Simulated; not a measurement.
# BaCrO4: do the settings matter for the field gradients?

Cell: a COD entry, its atoms then relaxed with PBE in this cell.

Space group Pnma (No. 62); a = 9.1030, b = 5.5260, c = 7.3370 Å.

```csv
site,Wyckoff,site symmetry,x,y,z
Ba,4c,.m.,0.1836,0.2500,0.1554
Cr,4c,.m.,0.0576,0.2500,0.6937
O9,4c,.m.,0.8893,0.2500,0.6135
O13,4c,.m.,0.1828,0.2500,0.5322
O17,8d,1,0.0811,0.0072,0.8231
```

One atom of each set is listed.

Reference run. Computed with an electronic-structure code: DFT, PBE, plane waves and PAW, scalar-relativistic, 420 eV cutoff, Γ-centred 2×4×3 k-points, Fermi–Dirac smearing 0.02 eV.

**Question.** The input is changed as follows: `hamiltonian.pseudopotentials`: {kind: paw} → {kind: paw, source: jth}. What happens to V_zz (10²¹ V/m²) and η?

**Answer.** 

```tsv
site	V_zz reference	η reference	V_zz changed	η changed
Ba	8.55	0.45	8.86	0.42
Cr	-1.47	0.28	-1.72	0.27
O9	2.35	0.33	2.59	0.30
O13	2.39	0.49	2.66	0.44
O17	2.82	0.46	3.14	0.42
```

The largest change of V_zz is on O17, from 2.82 to 3.14. In per cent, |V_zz| changes by +4 on Ba, +16 on Cr, +10 to +11 on O (all sites that start above 0.5). The cutoff that the program takes moves with it, from 420 to 1380 eV. The changed run reads another set of PAW files. New warnings: cores frozen at nuclei, radial quadrature taken.

On the reference run: Without spin–orbit coupling (the program notes it for Ba) the gradients can shift by some per cent, and by up to a factor of two, as the program warns.

Of two timed runs behind this (inputs of 24 atoms), the shorter needed 70 s of wall time and the longer 2 min, on 4 threads of Intel Xeon Platinum 8488C (Sapphire Rapids). Launch command: `dft run input.yaml --threads 4 --pin off --max-ram 8192MiB --backend cpu --events-out ev --progress --plain --runs-dir out`. The hosts were shared, so the times are rough. The program was a development build.
